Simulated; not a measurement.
# Ga2S3: what a change does to the field gradients

Base: a COD entry, ions relaxed with PBE at fixed cell.

```yaml
crystal:
  lattice:
    - [5.55350, -3.19750, 0.00000]
    - [5.55350, 3.19750, 0.00000]
    - [-3.63392, 0.00000, 6.00742]
  atoms:
    - { symbol: Ga, position: [0.63867, 0.44424, 0.12423] }
    - { symbol: Ga, position: [0.44424, 0.63867, 0.62423] }
    - { symbol: Ga, position: [0.26789, 0.13225, 0.11579] }
    - { symbol: Ga, position: [0.13225, 0.26789, 0.61579] }
    - { symbol: S, position: [0.90800, 0.07650, 0.98040] }
    - { symbol: S, position: [0.07650, 0.90800, 0.48040] }
    - { symbol: S, position: [0.43731, 0.23967, 0.50258] }
    - { symbol: S, position: [0.23967, 0.43731, 0.00258] }
    - { symbol: S, position: [0.59523, 0.75881, 0.00981] }
    - { symbol: S, position: [0.75881, 0.59523, 0.50981] }
```

Sites (sets of like atoms) are named by element and the number of their first atom in this list.

Computed with an electronic-structure code: DFT, PBE, plane waves and PAW, scalar-relativistic, 420 eV cutoff, Γ-centred 8×8×7 k-points, Fermi–Dirac smearing 0.02 eV.

(1) Variant: z stretched by 3 %, ions relaxed. What happens to the gradients (10²¹ V/m²)?

## Answers

(1) 

```tsv
site	atoms	V_zz base	η base	V_zz variant	η variant
Ga1	1, 2	-5.40	0.33	-5.42	0.29
Ga3	3, 4	-5.67	0.18	-5.78	0.23
S5	5, 6	-15.42	0.49	-15.36	0.48
S7	7, 8	-9.37	0.11	-10.18	0.14
S9	9, 10	-9.57	0.04	-10.44	0.14
```

The largest change of V_zz is on S9, from -9.57 to -10.44. In per cent, |V_zz| changes by 0 to +2 on Ga, 0 to +9 on S (all sites that start above 0.5).

Time and hardware: of two timed runs behind this (inputs of 10 atoms), the shorter needed 95 s of wall time and the longer 3.3 min, on 4 threads of Intel Xeon Platinum 8488C (Sapphire Rapids). Launch command: `dft run input.yaml --threads 4 --pin off --max-ram 8192MiB --backend cpu --events-out ev --progress --plain --runs-dir out`. The hosts were shared, so the times are rough. The program was a development build.
